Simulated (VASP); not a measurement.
Here is a VASP 6.6.1 calculation.

File INCAR:

```
  ALGO = Normal
  EDIFF = 1E-7
  ENCUT = 550
  GGA = CA
  ISIF = 2
  ISMEAR = 0
  LASPH = True
  LCHARG = False
  LREAL = False
  LWAVE = False
  NELM = 60
  PREC = Accurate
  SIGMA = 0.02
```

KPOINTS

```
k-points
0
Gamma
  6 6 6
```

POSCAR

```
Tl3Cl
1.0
    5.0136800000      0.0000000000      0.0000000000
    0.0000000000      5.0136800000      0.0000000000
    0.0000000000      0.0000000000      5.0136800000
Tl Cl
3 1
Cartesian
    2.5068400000      2.5068400000      0.0000000000
    2.5068400000      0.0000000000      2.5068400000
    0.0000000000      2.5068400000      2.5068400000
    0.0000000000      0.0000000000      0.0000000000
```

Potentials or basis: VASP PAW LDA potentials, release 64 (Tl_d_GW, Cl_GW).

The run is started by

```bash
$ cat potpaw_LDA.64/Tl_d_GW/POTCAR potpaw_LDA.64/Cl_GW/POTCAR > POTCAR
$ mpirun -np 1 vasp_std > vasp.out
```

Question: What does it give for the pressure?

Answer: -4.0 GPa.

Question: What does it give for the band gap on the k mesh?

Answer: None (metal or under the smearing width).

The run has no spin-orbit coupling, so splittings on Tl are missing.

The LDA single point behind this (4 atoms in its input) needed 72 s of wall time on one MPI rank of Intel Xeon Platinum 8488C (Sapphire Rapids). The host was shared with other jobs.
